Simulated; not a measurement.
**Structure search for TiGe2**

Method: DFT PBE, scalar-relativistic, plane waves, PAW. Settings: cutoff 420 eV, Γ-centred meshes spaced at most about 0.3 Å⁻¹, and about 0.25 Å⁻¹ or finer for metals (2π included), Gaussian smearing. Cells run with spin keep no moment; the others have no spin polarisation.

The zero of energy is the elements' standard structures at the same level; no fitted shifts are applied.

Temperature and zero-point effects are left out. The comparison covers the computed candidates alone.

Invented guesses and database cells were relaxed alike, and ends that match in structure were merged. ΔE counts from the first row. Coordination counts Ge atoms around Ti (those within 1.25 times the shortest such distance or 1.15 times the sum of covalent radii; a plus sign parts nearer from farther groups). The ends were matched against large subsets of the Crystallography Open Database and the Materials Project, so a missing match doesn't prove that a structure is unreported.

```tsv
#	reached from	type and space group	atoms	Å³/atom	coordination	ΔE (meV/atom)	gap on mesh (eV)	in databases
1	a cell as deposited in COD	Fddd (No. 70)	6	16.2	Ti 10	0	0.00	COD
2	Ga2Cu type (P4/mmm)	P4/mmm (No. 123)	3	17.3	Ti 8	109	0.00	no match
3	CaC2 type (I4/mmm)	MoSi2 (C11b), I4/mmm (No. 139)	3	16.4	Ti 10	164	0.00	no match
4	random cell	P4/mmm (No. 123)	3	19.4	Ti 8	199	0.00	no match
5	ZrS2 type (P-3m1)	P-3m1 (No. 164)	3	17.1	Ti 6	306	0.00	no match
6	BaSn2 type (P-3m1), changed on relaxing	P6/mmm (No. 191)	3	16.8	Ti 12	336	0.00	no match
7	Y2In type (P6_3/mmc)	Ni2In, P6_3/mmc (No. 194)	6	17.2	Ti 5+6	379	0.00	no match
8	marcasite type (Pnnm), changed on relaxing	Immm (No. 71)	3	19.4	Ti 8	445	0.00	no match
9	MoS2 type (P6_3/mmc)	2H molybdenite, P6_3/mmc (No. 194)	6	17.7	Ti 6	483	0.00	no match
10	fluorite type (Fm-3m)	fluorite, Fm-3m (No. 225)	3	19.7	Ti 8	492	0.00	no match
11	NbO2 type (P4_2/mnm)	P4_2/mnm (No. 136)	6	21.9	Ti 6	539	0.00	no match
12	random cell	P6/mmm (No. 191)	3	18.1	Ti 6	643	0.00	no match
```

The lowest: Space group Fddd (No. 70), orthorhombic, a = 5.071 Å, b = 8.661 Å, c = 8.828 Å. Ti is surrounded by 4 Ge at 2.64 Å, 6 Ge at 2.87–2.93 Å and 4 Ti at 3.34 Å; Ge is surrounded by 2 Ti at 2.64 Å, 2 Ge at 2.66 Å, 3 Ti at 2.87–2.93 Å, 3 Ge at 2.90–2.92 Å and 4 Ge at 3.34 Å. Its energy over the elements is −0.42 eV/atom. It is a structure that the Crystallography Open Database (COD) lists.

```yaml
crystal:
  lattice:
    - [0.00000, 4.33068, 4.41387]
    - [2.53527, 0.00000, 4.41387]
    - [2.53527, 4.33068, 0.00000]
  atoms:
    - { symbol: Ti, position: [0.75000, 0.75000, 0.75000] }
    - { symbol: Ti, position: [0.50000, 0.50000, 0.50000] }
    - { symbol: Ge, position: [0.08121, 0.41879, 0.08121] }
    - { symbol: Ge, position: [0.41879, 0.08121, 0.41879] }
    - { symbol: Ge, position: [0.16879, 0.83121, 0.16879] }
    - { symbol: Ge, position: [0.83121, 0.16879, 0.83121] }
```

The second: Space group P4/mmm (No. 123), tetragonal, a = 2.899 Å, c = 6.170 Å. Ti has 8 Ge at 2.75 Å and 4 Ti at 2.90 Å; around Ge lie 1 Ge at 2.51 Å, 4 Ti at 2.75 Å and 4 Ge at 2.90 Å. Counting Ge atoms around Ti, the first has Ti 10 and the second has Ti 8. The second holds Ge–Ge pairs (shortest 2.51 Å); in the first the shortest Ge–Ge distance is 2.66 Å, near bonding range too. Shaken at random and relaxed again, row 2 came back. Cells without such a test can be saddle points.

```cif
data_structure
_symmetry_space_group_name_H-M 'P4/mmm'
_symmetry_Int_Tables_number 123
_cell_length_a 2.8992
_cell_length_b 2.8992
_cell_length_c 6.1696
_cell_angle_alpha 90.000
_cell_angle_beta 90.000
_cell_angle_gamma 90.000
_cell_volume 51.86
loop_
_atom_site_label
_atom_site_type_symbol
_atom_site_symmetry_multiplicity
_atom_site_Wyckoff_symbol
_atom_site_fract_x
_atom_site_fract_y
_atom_site_fract_z
_atom_site_occupancy
Ti1 Ti 1 a 0.00000 0.00000 0.00000 1
Ge1 Ge 2 h 0.50000 0.50000 0.29698 1
```

Some structure types and database cells were kept out of the candidates from the start, so a known form may be missing.

The lowest cell is the orthorhombic TiSi2 type, the form known for TiGe2, and it lies 109 meV/atom below the nearest competitor. It and the MoSi2-type cell are stacking variants of similar pseudo-hexagonal TiGe2 layers, both with ten Ge around Ti, yet they differ by 164 meV/atom. The stacking preference probably reflects band filling: among transition-metal disilicides with such layers, TiSi2 takes the TiSi2 type, while the electron-richer MoSi2 and WSi2 take the MoSi2 type.

Dense packing helps but doesn't set the order, since the twelve-coordinate P6/mmm cell is compact and still lies at 336 meV/atom. The structures typical of oxides, fluorides and sulfides all lie at least 306 meV/atom up. Germanium is too close to titanium in electronegativity to act as a simple anion, so the compound gains more from Ti d–Ge p hybridisation combined with a connected Ge network. The negative energy relative to the elements supports compound formation, but doesn't show stability against decomposition into a Ti-richer germanide and Ge.
